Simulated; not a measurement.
NbRu, DFT, PBE, all-electron LAPW, scalar-relativistic, run on 1 thread of Arm Neoverse V1 on a shared host.

The cell is COD entry 1523398, as deposited and not checked against the literature; nothing was relaxed.

Command: `dft run input.yaml --threads 1 --pin off --max-ram 2048MiB --backend cpu --events-out ev --progress --plain --runs-dir out`

```yaml
crystal:
  lattice:
    - [3.184, 0.0, 0.0]
    - [0.0, 3.184, 0.0]
    - [0.0, 0.0, 3.184]
  atoms:
    - { symbol: Nb, position: [0.0, 0.0, 0.0] }
    - { symbol: Ru, position: [0.5, 0.5, 0.5] }
kpoints:
  mp_grid: { grid: [11, 11, 11] }
scf:
  occupations: { method: fermi_dirac, width: 0.03 }
hamiltonian:
  xc: pbe
  pseudopotentials:
    kind: all_electron
    lapw: { basis_error: 0.00025, muffin_tin_radii: { Ru: 0.827, Nb: 0.827 } }
output:
  forces: true
  stress: true
  eigenvalues: true
```

(1) How large is the problem that the program sets up?

(2) About how long does it take, and how much memory does it use?

Results:

(1) 56 irreducible k-points, 1791 plane waves at Γ, 39 bands.

(2) 81 s of wall time for 10 SCF iterations, with a peak of 0.79 GiB. Times on shared machines scatter by tens of per cent.
